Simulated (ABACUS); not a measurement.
# CuO (Tenorite) (Cc) in ABACUS: equation of state, part 2 of 2

ABACUS 3.10.1. The steps go on from the part before.

## Step 3: Equation of state, PBEsol, 9.76 Å³/atom (volume scaled by 0.96)

Input file INPUT:

```
INPUT_PARAMETERS
suffix              CuO
calculation         scf
basis_type          pw
pseudo_dir          ./
symmetry            1
dft_functional      pbesol
ecutwfc             92
pseudo_rcut         7
nspin               1
nbands              30
ks_solver           dav
smearing_method     fd
smearing_sigma      0.00367493
scf_thr             1e-08
scf_nmax            100
mixing_type         broyden
mixing_beta         0.7
cal_force           1
cal_stress          1
kpar                4
```

Input file STRU:

```
ATOMIC_SPECIES
Cu 63.5460 Cu.upf
O 15.9990 O.upf

LATTICE_CONSTANT
1.8897261246

LATTICE_VECTORS
2.3129616560 -1.6902431073 0.0000000000
2.3129616560 1.6902431073 0.0000000000
-0.8489238166 0.0000000000 4.9910572484

ATOMIC_POSITIONS
Direct

Cu
0.0
2
0.4968000000 0.0032000000 0.5000000000 1 1 1
0.0032000000 0.4968000000 0.0000000000 1 1 1

O
0.0
2
0.4056000000 0.5714000000 0.7537000000 1 1 1
0.5714000000 0.4056000000 0.2537000000 1 1 1
```

Input file KPT:

```
K_POINTS
0
Gamma
10 10 5 0 0 0
```

Potentials or basis: PseudoDojo NC SR 0.4.1 PBEsol standard, plane waves.

Run with:

```bash
$ OMP_NUM_THREADS=1 mpirun -np 4 abacus > log
```

It converged, with:

```
Free energy            : -11205.7819 eV
Pressure               : 4.8 GPa
Largest force          : 0.846 eV/Å
Band gap on the k mesh : none (metal or under the smearing width)
```

Caveat: the run has no spin polarisation; semilocal functionals often make such compounds metallic where correlation or magnetic order opens a gap, which also shifts bond lengths.

## Step 4: Equation of state, PBEsol, 9.96 Å³/atom (volume scaled by 0.98)

INPUT is that of step 3.

STRU: that of step 3 with these lines changed.

```diff
@@ -8,5 +8,5 @@
 LATTICE_VECTORS
-2.3129616560 -1.6902431073 0.0000000000
-2.3129616560 1.6902431073 0.0000000000
--0.8489238166 0.0000000000 4.9910572484
+2.3289136198 -1.7019003246 0.0000000000
+2.3289136198 1.7019003246 0.0000000000
+-0.8547786486 0.0000000000 5.0254794206
```

KPT is that of step 3.

Run with:

```bash
$ OMP_NUM_THREADS=1 mpirun -np 4 abacus > log
```

It converged, with:

| Property | Result |
| --- | --- |
| Free energy | -11205.7957 eV |
| Pressure | 0.7 GPa |
| Largest force | 0.780 eV/Å |
| Band gap on the k mesh | none (metal or under the smearing width) |

Caveat: the run has no spin polarisation; semilocal functionals often make such compounds metallic where correlation or magnetic order opens a gap, which also shifts bond lengths.

## Step 5: Equation of state, PBEsol, 10.16 Å³/atom

INPUT is that of step 4.

STRU: that of step 4 with these lines changed.

```diff
@@ -8,5 +8,5 @@
 LATTICE_VECTORS
-2.3289136198 -1.7019003246 0.0000000000
-2.3289136198 1.7019003246 0.0000000000
--0.8547786486 0.0000000000 5.0254794206
+2.3446500000 -1.7134000000 0.0000000000
+2.3446500000 1.7134000000 0.0000000000
+-0.8605543552 0.0000000000 5.0594363927
```

KPT is that of step 4.

Run with:

```bash
$ OMP_NUM_THREADS=1 mpirun -np 4 abacus > log
```

The run converged. Its results:

```
Free energy            : -11205.7898 eV
Pressure               : -3.0 GPa
Largest force          : 0.765 eV/Å
Band gap on the k mesh : none (metal or under the smearing width)
```

Caveat: the run has no spin polarisation; semilocal functionals often make such compounds metallic where correlation or magnetic order opens a gap, which also shifts bond lengths.

## Step 6: Equation of state, PBEsol, 10.37 Å³/atom (volume scaled by 1.02)

INPUT is that of step 5.

STRU: that of step 5 with these lines changed.

```diff
@@ -8,5 +8,5 @@
 LATTICE_VECTORS
-2.3446500000 -1.7134000000 0.0000000000
-2.3446500000 1.7134000000 0.0000000000
--0.8605543552 0.0000000000 5.0594363927
+2.3601779360 -1.7247473506 0.0000000000
+2.3601779360 1.7247473506 0.0000000000
+-0.8662535568 0.0000000000 5.0929435705
```

KPT is that of step 5.

Potentials or basis: PseudoDojo NC SR 0.4.1 PBEsol standard, plane waves.

Run with:

```bash
$ OMP_NUM_THREADS=1 mpirun -np 4 abacus > log
```

The run converged. Its results:

```yaml
Free_energy: -11205.7664 eV
Pressure: -6.2 GPa
Largest_force: 0.758 eV/Å
Band_gap_on_the_k_mesh: none (metal or under the smearing width)
```

Caveat: the run has no spin polarisation; semilocal functionals often make such compounds metallic where correlation or magnetic order opens a gap, which also shifts bond lengths.

## Step 7: Equation of state, PBEsol, 10.57 Å³/atom (volume scaled by 1.04)

INPUT is that of step 6.

STRU: that of step 6 with these lines changed.

```diff
@@ -8,5 +8,5 @@
 LATTICE_VECTORS
-2.3601779360 -1.7247473506 0.0000000000
-2.3601779360 1.7247473506 0.0000000000
--0.8662535568 0.0000000000 5.0929435705
+2.3755041962 -1.7359473225 0.0000000000
+2.3755041962 1.7359473225 0.0000000000
+-0.8718787375 0.0000000000 5.1260155593
```

KPT is that of step 6.

Potentials or basis: PseudoDojo NC SR 0.4.1 PBEsol standard, plane waves.

Run with:

```bash
$ OMP_NUM_THREADS=1 mpirun -np 4 abacus > log
```

running log:

```text
ABACUS v3.10.1

               Atomic-orbital Based Ab-initio Computation at UStc

 ------------------------------------------------------------------------------------

 READING GENERAL INFORMATION
                           global_out_dir = OUT.CuO/
                           global_in_card = INPUT
                               pseudo_dir = ./
                              orbital_dir =
                                    DSIZE = 4
                                    GSIZE = 1

 READING UNITCELL INFORMATION
                                    ntype = 2
                  lattice constant (Bohr) = 1.88973
              lattice constant (Angstrom) = 1

 READING ATOM TYPE 1
                               atom label = Cu
                      L=0, number of zeta = 1
[... 399 lines left out ...]
       4       -58.2222     0.00400000
       5       -58.1888     0.00400000
       6       -58.1815     0.00400000
[... 182 lines left out ...]
      29        18.2461    1.33983e-60
      30        22.3149        0.00000

[... levels at 30 further k points ...]

------------------------------------------------------------------------------------------
 TOTAL-FORCE (eV/Angstrom)
------------------------------------------------------------------------------------------
                       Cu1        -0.5136393210        -0.2575654610         0.1896943258
                       Cu2        -0.5136393210         0.2575654610         0.1896943258
                        O1         0.5136393210        -0.5227934433        -0.1896943258
                        O2         0.5136393210         0.5227934433        -0.1896943258
------------------------------------------------------------------------------------------

----------------------------------------------------------------
 TOTAL-STRESS (KBAR)
----------------------------------------------------------------
      -100.1183374638         0.0000000000        -0.7416185769
        -0.0000000000       -53.5629648489        -0.0000000000
        -0.7416185769         0.0000000000      -120.1081970389
----------------------------------------------------------------
 TOTAL-PRESSURE: -91.263166 KBAR

 --------------------------------------------
 !FINAL_ETOT_IS -11205.7274452997771732 eV
 --------------------------------------------
```

What came out:

| Property | Result |
| --- | --- |
| Free energy | -11205.7274 eV |
| Pressure | -9.1 GPa |
| Largest force | 0.757 eV/Å |
| Band gap on the k mesh | none (metal or under the smearing width) |

Caveat: the run has no spin polarisation; semilocal functionals often make such compounds metallic where correlation or magnetic order opens a gap, which also shifts bond lengths.

## Step 8: Equation of state, PBEsol, 10.77 Å³/atom (volume scaled by 1.06)

INPUT is that of step 7.

STRU: that of step 7 with these lines changed.

```diff
@@ -8,5 +8,5 @@
 LATTICE_VECTORS
-2.3755041962 -1.7359473225 0.0000000000
-2.3755041962 1.7359473225 0.0000000000
--0.8718787375 0.0000000000 5.1260155593
+2.3906352041 -1.7470046099 0.0000000000
+2.3906352041 1.7470046099 0.0000000000
+-0.8774322550 0.0000000000 5.1586662202
```

KPT is that of step 7.

Run with:

```bash
$ OMP_NUM_THREADS=1 mpirun -np 4 abacus > log
```

The run converged. Its results:

| Property | Result |
| --- | --- |
| Free energy | -11205.6746 eV |
| Pressure | -11.7 GPa |
| Largest force | 0.760 eV/Å |
| Band gap on the k mesh | none (metal or under the smearing width) |

Caveat: the run has no spin polarisation; semilocal functionals often make such compounds metallic where correlation or magnetic order opens a gap, which also shifts bond lengths.

## Step 9: Equation of state, PBEsol

Potentials or basis: PseudoDojo NC SR 0.4.1 PBEsol standard, plane waves.

No new run: the results of the series are fitted here.

What came out:

```
Equilibrium volume                        : 10.00 Å³/atom
Bulk modulus at fixed shape and positions : 186 GPa
Pressure derivative of the bulk modulus   : 4.7
```

Energy against volume, from the lowest point:
```
volume (Å³/atom)  energy (meV/atom)
           9.553              12.41
           9.756               3.45
           9.959               0.00
          10.163               1.47
          10.366               7.31
          10.569              17.06
          10.772              30.28
```

Caveat: the cell was scaled at fixed shape and fractional positions, which overstates the stiffness of a crystal with free parameters, most of all of layers and chains; the run has no spin polarisation.
